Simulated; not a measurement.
Write the native input for the program that does the following.

```yaml
Task: single point
Functional: PBEsol
Potentials_or_basis: built-in PAW
Cutoff: "420 eV (not typed: the program's choice for these potentials)"
k_mesh: 7 × 7 × 7
Occupations: fermi-dirac, width 0.05 eV
Spin: no spin polarisation
```

HoBi:

```
Bi Ho
1.0
     0.00000    3.11400    3.11400
     3.11400    0.00000    3.11400
     3.11400    3.11400    0.00000
Bi Ho
1 1
Direct
  0.50000 0.50000 0.50000
  0.00000 0.00000 0.00000
```

One way to write it, as run:

input.yaml

```yaml
crystal:
  lattice:
    - [0.0, 3.114, 3.114]
    - [3.114, 0.0, 3.114]
    - [3.114, 3.114, 0.0]
  atoms:
    - { symbol: Bi, position: [0.5, 0.5, 0.5] }
    - { symbol: Ho, position: [0.0, 0.0, 0.0] }
hamiltonian:
  xc: pbesol
  pseudopotentials: { kind: paw }
kpoints:
  mp_grid: { grid: [7, 7, 7] }
scf:
  occupations: { method: fermi_dirac, width: 0.05 }
output:
  forces: true
  stress: true
  eigenvalues: true
```

Potentials or basis: built-in PAW.

Command:

```sh
$ dft run input.yaml --threads 2 --pin off --max-ram 5632MiB --backend cpu --events-out ev --progress --plain --runs-dir out
```

It gave:

```
Pressure               : 1.0 GPa
Band gap on the k mesh : none (metal or under the smearing width)
```

Caveat: spin-orbit coupling is left out, which moves the levels of the heavy elements; without U or exact exchange the f levels are misplaced, which can close gaps and shift moments and volumes; the PAW data sets come from PBE, with cores solved anew for the run's functional, which leaves a small shift of forces and pressure.

It took 0.8 s on 2 threads of Intel(R) Xeon(R) 6975P-C (Granite Rapids), with other jobs on the host, peak memory 0.4 GiB.
